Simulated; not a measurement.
**KNiF3: do energies and stresses tell the same story?**

The calculation used DFT PBE, scalar-relativistic, plane waves, PAW.

Settings: cutoff 420 eV, Γ-centred mesh 8×8×8 on the computed 5-atom cell, Gaussian smearing of 0.02 eV; collinear spin from starting moments 0 1.86 0 0 0 μB.

Relaxed cell: Pm-3m, a = 4.080 Å, b = 4.080 Å, c = 4.080 Å, α = 90.00°, β = 90.00°, γ = 90.00°, 5 atoms in the primitive cell. Whether it is the stable form of this composition wasn't checked.

Energies at zero smearing and pressures from the stress tensor, at volumes with shape and atoms relaxed:
| V (Å³/atom) | E − E(first) (meV/atom) | P (GPa) |
| --- | --- | --- |
| 11.951 | 0.00 | 12.79 |
| 12.359 | -27.23 | 8.73 |
| 12.766 | -44.98 | 5.32 |
| 13.174 | -54.70 | 2.44 |
| 13.581 | -57.77 | 0.02 |
| 13.988 | -55.12 | -2.02 |
| 14.396 | -47.76 | -3.75 |
| 14.939 | -31.70 | -5.63 |

Problem. Check P = −dE/dV between neighbouring volumes, and get the bulk modulus from the pressures alone.

Solution. With 1 eV/Å³ = 160.2 GPa:
| middle V (Å³/atom) | −ΔE/ΔV (GPa) | mean P (GPa) |
| --- | --- | --- |
| 12.155 | 10.707 | 10.764 |
| 12.562 | 6.980 | 7.027 |
| 12.970 | 3.822 | 3.882 |
| 13.377 | 1.208 | 1.231 |
| 13.785 | -1.041 | -1.003 |
| 14.192 | -2.896 | -2.885 |
| 14.667 | -4.736 | -4.686 |

The two differ by 0.06 GPa at most. The mean of two end pressures misses the average over a step by about ΔV² P″/12, up to 0.06 GPa here; with that taken off 0.02 GPa remains. Around V = 13.581 Å³/atom, the two neighbours give B = −V ΔP/ΔV = 13.581 × 4.47 / 0.815 = 74.5 GPa, against B0 = 74.0 GPa from the Birch–Murnaghan fit of the energies.

The cell holds one magnetic atom, so it can only be ferromagnetic; an antiferromagnetic order may lie lower.

Only this magnetic start was tried.

Symmetry holds off the tilts and polar distortions that many cubic perovskites undergo.

Cost: 9 runs of about 4.8 core-minutes in all, on AMD EPYC 7R43 (Zen 3) (shared hosts).